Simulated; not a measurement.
# TiPbO3 (P4mm): electron localisation function with revPBE

Aim: the electron localisation function of TiPbO3 with revPBE.

Everything below comes from runs of the program. Logs are shortened: lines on timing, memory, paths and dates and some standing lists are left out, and cuts for length are marked.

## Step 1: Starting point

The structure is tetragonal, space group P4mm (No. 99). Conventional cell: a = 3.880 Å, b = 3.880 Å, c = 4.286 Å, α = 90.00°, β = 90.00°, γ = 90.00°. Pb (site symmetry 4mm) is surrounded by 8 O at 2.51 to 2.80 Å. Around Ti (site symmetry 4mm) lie 5 O at 1.77 to 1.98 Å. O (site symmetry 4mm) is surrounded by 1 Ti at 1.77 Å. Around O (site symmetry 2mm) lie 2 Ti at 1.98 Å.

The cell is a database's computed one.

## Step 2: Electron localisation function, revPBE

Contents of input.yaml:

```yaml
crystal:
  lattice:
    - [3.8795519, 0.0, 0.0]
    - [0.0, 3.8795519, 0.0]
    - [0.0, 0.0, 4.28588762]
  atoms:
    - { symbol: Pb, position: [0.0, 0.0, 0.12358795] }
    - { symbol: Ti, position: [0.5, 0.5, 0.58251444] }
    - { symbol: O, position: [0.5, 0.5, 0.99578232] }
    - { symbol: O, position: [0.5, 0.0, 0.49415765] }
    - { symbol: O, position: [0.0, 0.5, 0.49415765] }
hamiltonian:
  xc: revpbe
  pseudopotentials: { kind: nc, accuracy: standard, xc_functional: pbesol }
kpoints:
  mp_grid: { grid: [7, 7, 6] }
scf:
  occupations: { method: fermi_dirac, width: 0.025 }
  initial_density: { chi_scale: 0.3 }
output:
  forces: true
  stress: true
  eigenvalues: true
  write_density: true
  write_potential: true
  elf: true
  volumetric_format: npy
```

Potentials or basis: PseudoDojo standard (PBEsol files).

Launch:

```sh
dft run input.yaml --threads 2 --pin off --max-ram 5120MiB --backend cpu --events-out ev --progress --plain --runs-dir out
```

The log of the run:

```text
Warning: RAYON_NUM_THREADS=2 ignored (pool sized by the plan → 2); use --threads N
Engine: dft, aarch64-unknown-linux-gnu
Pseudopotentials: kind: nc
Pseudopotential: Pb, nc, valence charge 14, recommended cutoff 850 eV (normal), Pb.nc.paw (PseudoDojo's, or run here from an input of PseudoDojo's; its table is named by hamiltonian.pseudopotentials.accuracy)
Pseudopotential: Ti, nc, valence charge 12, recommended cutoff 1142.878222 eV (normal), Ti.nc.paw (PseudoDojo's, or run here from an input of PseudoDojo's; its table is named by hamiltonian.pseudopotentials.accuracy)
Pseudopotential: O, nc, valence charge 6, recommended cutoff 1142.878222 eV (normal), O.nc.paw (PseudoDojo's, or run here from an input of PseudoDojo's; its table is named by hamiltonian.pseudopotentials.accuracy)
Functional definition: revPBE
  parameter kappa = 1.245
  parameter beta = 0.06672455060314922
  exchange = pbe_x(kappa = kappa, mu = beta*pi^2/3)
  correlation = pbe_c(beta = beta)
Crystal: 5 atoms, lattice volume = 64.507 Å³
Basis set: ecut = 1142.878222 eV, 5659 PW (Γ), exchange–correlation on 90×90×96 points (8 copies of the dense FFT grid, shifted against one another)
Bands: 27, of which v1, the nominal top of the filled ones, is band 22 counted from 1 (21 counted from 0)
Symmetry: 8 space group operations
Space group: P4mm (ITA 99), of the structure as read, at distance tolerance 4.0e-5 Å
k-points: 40 of 294 (time reversal used)
Non-local potential: Pb, projectors of the file, l = 0: 3, l = 1: 2, l = 2: 2, l = 3: 1
Non-local potential: Ti, projectors of the file, l = 0: 2, l = 1: 2, l = 2: 2
Non-local potential: O, projectors of the file, l = 0: 2, l = 1: 2, l = 2: 1
Initial density: superposition of atomic densities (chi_scale 0.3, normalization cell, long waves kept (reshape's long-wave potential 0.01 eV rms))
Initial wavefunctions: pseudopotential atomic-orbital guess
Functional: x = revpbe(κ = 1.245, μ = 0.2195149727645171), c = pbe(β = 0.06672455060314922)
SCF iter   1: F=—  HF=-4922.049696 eV  |F-HF|=—  |Δ(HF+E_count)|=         —  Δρ=7.91e-1  dr2=4.88e2  ethr=3.10e-3  ⟨swp⟩=6.3  Hψ=5309  notcnv=0
preconditioner: auto → Kerker (q_TF=auto, 2.560 Å⁻¹)  [metal: Δε(μ)=0.008 eV  Ē_g=11.455 eV  σ=0.025 eV  W_gap=0.08  n_scr=18 (ndim 8)  ℏωp=27.7 eV  f_vac=0.000  D(μ)=3.54/eV (n_scr^D=28)]
SCF iter   2: F=—  HF=-4906.432353 eV  |F-HF|=—  |Δ(HF+E_count)|=    1.56e1  Δρ=4.08e-1  dr2=8.35e1  ethr=3.10e-3  ⟨swp⟩=11.7  Hψ=5700  notcnv=0  defer=17
preconditioner: auto → Resta (q_TF=auto, 2.560 Å⁻¹)  ε∞=3.4  [insulator: Δε(μ)=5.129 eV  Ē_g=19.174 eV  σ=0.025 eV  W_gap=1.00  n_scr=18 (ndim 8)  ℏωp=30.0 eV  f_vac=0.000  D(μ)=0.00/eV (n_scr^D=0)  ε∞_Penn≈3.4]
SCF iter   3: F=—  HF=-4885.008409 eV  |F-HF|=—  |Δ(HF+E_count)|=    2.14e1  Δρ=2.02e-1  dr2=2.49e1  ethr=3.10e-3  ⟨swp⟩=6.0  Hψ=3617  notcnv=0  defer=42
SCF iter   4: F=—  HF=-4878.463871 eV  |F-HF|=—  |Δ(HF+E_count)|=    6.54e0  Δρ=9.54e-2  dr2=6.30e0  ethr=3.10e-3  ⟨swp⟩=5.9  Hψ=3557  notcnv=0  defer=40
SCF iter   5: F=—  HF=-4876.769881 eV  |F-HF|=—  |Δ(HF+E_count)|=    1.69e0  Δρ=1.36e-2  dr2=1.00e-1  ethr=3.10e-3  ⟨swp⟩=7.0  Hψ=4163  notcnv=0  defer=42
SCF iter   6: F=—  HF=-4876.779182 eV  |F-HF|=—  |Δ(HF+E_count)|=   9.30e-3  Δρ=1.49e-2  dr2=1.66e-1  ethr=2.27e-4  ⟨swp⟩=4.0  Hψ=2348  notcnv=0  defer=43
SCF iter   7: F=—  HF=-4876.758289 eV  |F-HF|=—  |Δ(HF+E_count)|=   2.09e-2  Δρ=7.29e-3  dr2=3.96e-2  ethr=2.27e-4  ⟨swp⟩=3.5  Hψ=1521  notcnv=0  defer=41
SCF iter   8: F=—  HF=-4876.751630 eV  |F-HF|=—  |Δ(HF+E_count)|=   6.66e-3  Δρ=9.04e-4  dr2=3.62e-4  ethr=9.01e-5  ⟨swp⟩=4.2  Hψ=1717  notcnv=0  defer=43
SCF iter   9: F=—  HF=-4876.751815 eV  |F-HF|=—  |Δ(HF+E_count)|=   1.85e-4  Δρ=3.89e-4  dr2=4.80e-5  ethr=8.22e-7  ⟨swp⟩=2.7  Hψ=2073  notcnv=0  defer=40
SCF iter  10: F=—  HF=-4876.751877 eV  |F-HF|=—  |Δ(HF+E_count)|=   6.26e-5  Δρ=1.64e-4  dr2=2.31e-5  ethr=1.09e-7  ⟨swp⟩=2.0  Hψ=1948  notcnv=0  defer=40
SCF iter  11: F=—  HF=-4876.751876 eV  |F-HF|=—  |Δ(HF+E_count)|=   1.68e-6  Δρ=9.16e-5  dr2=6.26e-6  ethr=5.24e-8  ⟨swp⟩=1.5  Hψ=1108  notcnv=0  defer=40
SCF iter  12: F=—  HF=-4876.751875 eV  |F-HF|=—  |Δ(HF+E_count)|=   7.94e-7  Δρ=1.16e-5  dr2=1.07e-7  ethr=1.42e-8  ⟨swp⟩=2.6  Hψ=1730  notcnv=0  defer=40
SCF iter  13: F=-4876.751875 eV  HF=-4876.751875 eV  |F-HF|=1.73e-9  |Δ(HF+E_count)|=  7.60e-10  Δρ=2.10e-6  dr2=3.36e-9  ethr=2.27e-10  ⟨swp⟩=17.9  Hψ=10171  notcnv=0
SCF 1 converged in 13 iterations: F = -4876.751875 eV  dr2 = 3.36e-9
SCF converged after 13 iterations
Free energy (F): -4876.751875 eV
Harris-Foulkes:  -4876.751875 eV  (|F-HF|=1.73e-9)
Internal energy: -4876.751875 eV  (E = F + TS)
E sigma→0 (E₀):  -4876.751875 eV
Fermi energy:    11.195182 eV
--- Per-component energies (eV) ---
  E_band       = -175.990070
  E_kinetic    = 2479.286356
  E_local      = -3227.569743  (includes V_loc(G=0)·N_el)
  E_nonlocal   = -471.791593
  E_hartree    = 1000.643287
  E_xc         = -1114.051504
  E_vxc        = -957.202635  (∫ρ·V_xc dr)
  E_ewald      = -3543.268678
  E_smearing   = -0.000000  (= −TS)
  E_closure    = 0.000000  (closes the sum)
  Σ components = -4876.751875   (vs F -4876.751875, Δ=0.00e0)
--- Forces (eV/Å), atoms counted from 1 ---
  atom   1  Pb     0.00000000     0.00000000    -0.13788307
  atom   2  Ti     0.00000000     0.00000000     0.21388139
  atom   3  O      0.00000000     0.00000000    -0.19916246
  atom   4  O      0.00000000     0.00000000     0.06160268
  atom   5  O     -0.00000000     0.00000000     0.06160268
  max |Σ_I F_I| component: 4.12e-5 eV/Å
--- Stress (GPa, compression-positive) ---
        5.813323       0.000000       0.000000
        0.000000       5.813323       0.000000
        0.000000       0.000000       5.201213
  P = ⅓ Tr σ = 5.6093 GPa (56.093 kbar)
--- Band table (eV; the first three rows and the last of 40) ---
  k-point 0: bands = ["-46.3507", "-22.7963", "-22.6623", "-22.6623", "-7.5955", "-6.6275", "-6.3586", "-5.2363", "-5.2363", "-5.1890", "-5.1204", "-4.9787", "4.1822", "6.4928", "6.4928", "7.0204", "7.9602", "7.9602", "8.3615", "8.4135", "9.0191", "9.0191", "12.1700", "13.4437", "13.4437", "14.6066", "14.9254"]
  k-point 1: bands = ["-46.3506", "-22.8016", "-22.6621", "-22.6621", "-7.5279", "-6.6103", "-6.3488", "-5.2404", "-5.2404", "-5.1887", "-5.1210", "-4.9998", "3.8315", "6.4810", "6.4810", "7.2439", "7.9440", "7.9440", "8.3456", "8.3857", "9.0459", "9.0459", "12.1693", "13.5824", "13.5824", "14.6107", "15.2910"]
  k-point 2: bands = ["-46.3505", "-22.8122", "-22.6618", "-22.6618", "-7.3841", "-6.5747", "-6.3352", "-5.2486", "-5.2486", "-5.1880", "-5.1229", "-5.0435", "3.3108", "6.4488", "6.4488", "6.9264", "7.9369", "7.9369", "8.3315", "9.0875", "9.0875", "9.1324", "12.1678", "13.8697", "13.8697", "14.0525", "14.6181"]
  k-point 39: bands = ["-46.3474", "-22.8102", "-22.7227", "-22.7227", "-6.6276", "-6.5940", "-6.3715", "-5.1914", "-5.1642", "-4.9309", "-4.8126", "-4.7989", "3.3911", "5.2740", "5.3991", "5.5954", "6.3131", "6.5871", "6.8646", "9.4503", "9.4819", "9.7550", "13.6018", "13.6300", "13.9910", "16.4413", "16.6344"]
```

Wall time 26 s (2 threads of Arm Neoverse V1, shared host); peak memory 0.5 GiB.

What came out:

```
Free energy            : -4876.7519 eV
Pressure               : 5.6 GPa
Largest force          : 0.214 eV/Å
Band gap on the k mesh : 1.94 eV, indirect (least direct gap 2.42 eV)
```

Forces on the atoms (eV/Å):
```
Pb   0.000  0.000 -0.138
Ti   0.000  0.000  0.214
O    0.000  0.000 -0.199
O    0.000  0.000  0.062
O    0.000  0.000  0.062
```

Caveat: the potentials were made for another functional, which shifts forces and pressure; odd divisions of the mesh miss points on the zone boundary, where band edges often lie, so the gap on the mesh can be too wide; spin-orbit coupling is left out, which as a rule narrows the gap of such compounds by several tenths of an eV. A hybrid or GW would open this gap; revPBE tends to underestimate it.
